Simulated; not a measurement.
Input and command of a plane-wave DFT calculation:

```yaml
crystal:
  lattice:
    - [7.5871650495, 0.0, 0.0]
    - [-3.7935825248, 6.5706776756, 0.0]
    - [0.0, 0.0, 5.2108143113]
  atoms:
    - { symbol: Ti, position: [0.3333333333, 0.6666666667, 0.0] }
    - { symbol: Ti, position: [0.6666666667, 0.3333333333, 0.5] }
    - { symbol: Ti, position: [0.6666666667, 0.3333333333, 0.0] }
    - { symbol: Ti, position: [0.3333333333, 0.6666666667, 0.5] }
    - { symbol: Ti, position: [0.2497299617, 0.0, 0.25] }
    - { symbol: Ti, position: [0.2497299617, 0.2497299617, 0.75] }
    - { symbol: Ti, position: [0.0, 0.2497299617, 0.25] }
    - { symbol: Ti, position: [0.7502700383, 0.0, 0.75] }
    - { symbol: Ti, position: [0.7502700383, 0.7502700383, 0.25] }
    - { symbol: Ti, position: [0.0, 0.7502700383, 0.75] }
    - { symbol: Ge, position: [0.6105621457, 0.0, 0.25] }
    - { symbol: Ge, position: [0.6105621457, 0.6105621457, 0.75] }
    - { symbol: Ge, position: [0.0, 0.6105621457, 0.25] }
    - { symbol: Ge, position: [0.3894378543, 0.0, 0.75] }
    - { symbol: Ge, position: [0.3894378543, 0.3894378543, 0.25] }
    - { symbol: Ge, position: [0.0, 0.3894378543, 0.75] }
basis:
  ecutwfc: 420
kpoints:
  mp_grid: { grid: [6, 6, 8] }
hamiltonian:
  xc: pbe
scf:
  occupations: { method: gaussian, width: 0.1 }
output:
  forces: true
  stress: true
  eigenvalues: true
relax:
  adjacent_minimum: "off"
  f_tol: 0.005
  max_steps: 80
  cell: { stress_tol: 0.05 }
```

```bash
dft run input.yaml --threads 4 --pin off --max-ram 10240MiB --backend cpu --events-out ev --progress --plain --runs-dir out
```

Processor: Intel(R) Xeon(R) Processor @ 2.70GHz, 4 threads, on a host shared with other jobs.

Problem. How long does it run, and how much memory does it take?

Solution. About 2.1 min on 4 threads of Intel(R) Xeon(R) Processor @ 2.70GHz, on a shared host, peak memory 1.6 GiB. It solves 123 bands at 35 k points (the mesh reduced by the symmetry that the task leaves, which can be less than the crystal's) with about 5105 plane waves (on the last cell), in 28 SCF iterations over 4 ionic steps.
